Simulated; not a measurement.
## MgCrF₆, settings compared

Run with:

```bash
dft run input.yaml --threads 1 --pin off --max-ram 2560MiB --backend cpu --events-out ev --progress --plain --runs-dir out
```

The input file (plane waves):

```yaml
crystal:
  lattice:
    - [5.166426, 0.0, 0.0]
    - [-2.583213, 4.474261, 0.0]
    - [0.0, -2.982837, 4.445907]
  atoms:
    - { symbol: Cr, position: [0.0, 0.0, 0.0] }
    - { symbol: F, position: [0.245, 0.9, 0.76] }
    - { symbol: F, position: [0.86, 0.105, 0.76] }
    - { symbol: F, position: [0.655, 0.515, 0.76] }
    - { symbol: F, position: [0.755, 0.1, 0.24] }
    - { symbol: F, position: [0.14, 0.895, 0.24] }
    - { symbol: F, position: [0.345, 0.485, 0.24] }
    - { symbol: Mg, position: [0.5, 0.0, 0.5] }
  symmetry: { tolerance: 0.0003 }
kpoints:
  mp_grid: { grid: [5, 5, 5], shift: [0, 0, 0] }
magnetization:
  spin_polarized: false
scf:
  occupations: { method: fermi_dirac }
hamiltonian:
  pseudopotentials: { kind: paw }
  xc: pbe
basis:
  ecutwfc: 420
output:
  forces: true
  stress: true
  eigenvalues: true
  write_density: true
  write_potential: true
  elf: true
  volumetric_format: npy
```

Origin of the cell: a database entry, scaled a little.

The smearing width isn't typed, so it takes its default of 0.1 eV.

Output of this run (shortened):

```
SCF iter   1: F=—  HF=-10157.186631 eV  Δρ=1.26e-3  dr2=5.21e-4
SCF iter   2: F=—  HF=-10157.189522 eV  Δρ=1.42e-3  dr2=6.63e-4
SCF iter   3: F=—  HF=-10157.189464 eV  Δρ=1.14e-3  dr2=4.50e-4
SCF iter   4: F=—  HF=-10157.189383 eV  Δρ=4.91e-4  dr2=1.06e-4
SCF iter   5: F=—  HF=-10157.189363 eV  Δρ=1.81e-4  dr2=3.13e-5
SCF iter   6: F=—  HF=-10157.189377 eV  Δρ=5.53e-5  dr2=3.00e-6
SCF iter   7: F=-10157.189376 eV  HF=-10157.189376 eV  Δρ=6.66e-6  dr2=2.34e-8
SCF 1 converged in 7 iterations: F = -10157.189376 eV  dr2 = 2.34e-8
SCF converged after 7 iterations
Free energy (F): -10157.189376 eV
Harris-Foulkes:  -10157.189376 eV  (|F-HF|=9.45e-9)
Internal energy: -10156.824772 eV  (E = F + TS)
E sigma→0 (E₀):  -10157.007074 eV
Entropy (-TS):   -0.364604 eV (-45.576 meV/atom)
Fermi energy:    3.255691 eV
--- Per-component energies (eV) ---
  E_band       = -1022.104100
  E_kinetic    = 1647.027257
  E_local      = -7773.339594  (includes V_loc(G=0)·N_el)
  E_nonlocal   = 610.016303
  E_hartree    = 2985.752609
  E_xc         = -643.743330
  E_vxc        = -824.094077  (∫ρ·V_xc dr)
  E_paw        = -2684.660266  (= ΣΔE_a)
  E_vpaw       = -653.237569  (= ΣTr[D̂ρ^β])
  E_aug_tail   = 0.012880  (compensation charges beyond the density's cutoff)
  E_ewald      = -4297.890631
  E_smearing   = -0.364604  (= −TS)
  Σ components = -10157.189376   (vs F -10157.189376, Δ=0.00e0)
--- Forces (eV/Å), atoms counted from 1 ---
  atom   1  Cr     0.000000    -0.000000     0.000000
  atom   2  F     -0.830409    -0.208635     0.477475
  atom   3  F      0.595888    -0.614838     0.477475
  atom   4  F      0.234521     0.823474     0.477474
  atom   5  F      0.830409     0.208635    -0.477475
  atom   6  F     -0.595888     0.614838    -0.477475
  atom   7  F     -0.234521    -0.823474    -0.477474
  atom   8  Mg     0.000000     0.000000     0.000000
  max |Σ_I F_I| component: 3.33e-16 eV/Å
--- Stress (GPa, compression-positive) ---
       -3.649523      -0.000000       0.000000
        0.000000      -3.649523       0.000000
       -0.000000       0.000000      -2.559400
  P = ⅓ Tr σ = -3.2861 GPa (-32.861 kbar)
```

The same input was run again with these changes:

1. `magnetization` { spin_polarized: false } → { spin_polarized: true } (starts: ferro); `scf.algorithm` default → density_mixing; `basis.ecutwfc` 420 → "40.4 Ry"; typed moments: Cr1 3, F2 1, F3 3, F4 2, F5 2, F6 3, F7 1, Mg8 2
2. `crystal.symmetry` { tolerance: 0.0003 } → { detect: false }; `scf.mixing.preconditioner` default → kerker_dos; `scf.occupations.method` fermi_dirac → tetrahedron
3. `scf.occupations.width` default → 0.001; `scf.occupations.method` fermi_dirac → methfessel_paxton; `basis.ecutwfc` 420 → "36.7 Ry"
4. `hamiltonian.pseudopotentials` { kind: paw } → { kind: nc, accuracy: standard }; `magnetization` { spin_polarized: false } → { noncollinear: true, spin_orbit: true }; typed moments: none

```tsv
run	end	SCF iterations	P (GPa)	max force component (eV/Å)	moment (μB)	ΔE(σ→0) (meV/atom)
base	converged	7	-3.29	0.830	–	0
1	converged	13	-2.89	0.773	2.00	-124.83
2	converged	10	-3.56	0.835	–	12.32
3	converged	11	-3.55	0.835	–	8.94
4	input refused	0	–	–	–	–
```

Energies are compared only where functional, datasets, charge and starting cell are the same.

Caveats of the base run: no spin polarisation, so a magnetic state may lie lower; the k mesh is coarse if the cell is a metal.

Run 1: one start, so the magnetic state may not be the lowest; typed moments were cut to what the open shells hold.
Run 2: forces and stress under tetrahedra may miss the slope of the energy.

Time of the base run: 5.4 s on 1 thread of Intel(R) Xeon(R) Platinum 8375C CPU @ 2.90GHz (Ice Lake), with other jobs on the host, peak memory 0.46 GiB, from the program's own first density.
